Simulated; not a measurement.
**Ionic part of the dielectric constant of AlAs at 3 GPa, mode by mode**

Computed with DFT LDA, scalar-relativistic, plane waves, PAW. Settings: 420 eV plane-wave cutoff, Γ-centred 12×12×4 mesh, fixed occupations. No spin polarisation. Phonons by linear response, acoustic sum rule imposed.

It takes space group P6_3mc (No. 186, hexagonal). Conventional cell: a = 3.922 Å, b = 3.922 Å, c = 6.452 Å, α = 90.00°, β = 90.00°, γ = 120.00°. Al (site symmetry 3m) has 4 As at 2.41 Å as nearest neighbours. As (site symmetry 3m) is surrounded by 4 Al at 2.41 Å.

The run warned that the force constants aren't converged on this k mesh, so the frequencies and all that is formed from them are rough.

The primitive cell has V = 85.94 Å³ and ε∞,zz = 9.573. Each polar mode adds Δε = (4.92064×10⁷/V)·S/ν² along z, with S its oscillator strength in e²/amu, ν in cm⁻¹ and V in Å³.

Question: From these modes, find each Δε and ε0,zz.
```json
{"ν (cm⁻¹)": "369.9", "S_zz (e²/amu)": "0.5041"}
```

Answer:
| ν (cm⁻¹) | Δε |
| --- | --- |
| 369.9 | 2.11 |

The sum is 2.110, so ε0,zz = 11.68; the run's tensor has 11.68.

Question: Where do the longitudinal modes lie for a wave vector along z?

Answer: At 409 cm⁻¹. The Lyddane–Sachs–Teller product Π(ν_LO/ν_TO)² = 1.22 matches ε0/ε∞ = 1.22.

This wurtzite form isn't the usual stable structure of the compound at low pressure.

Cost: 1 run of about 6.2 core-minutes, on Arm Neoverse V1 (shared hosts).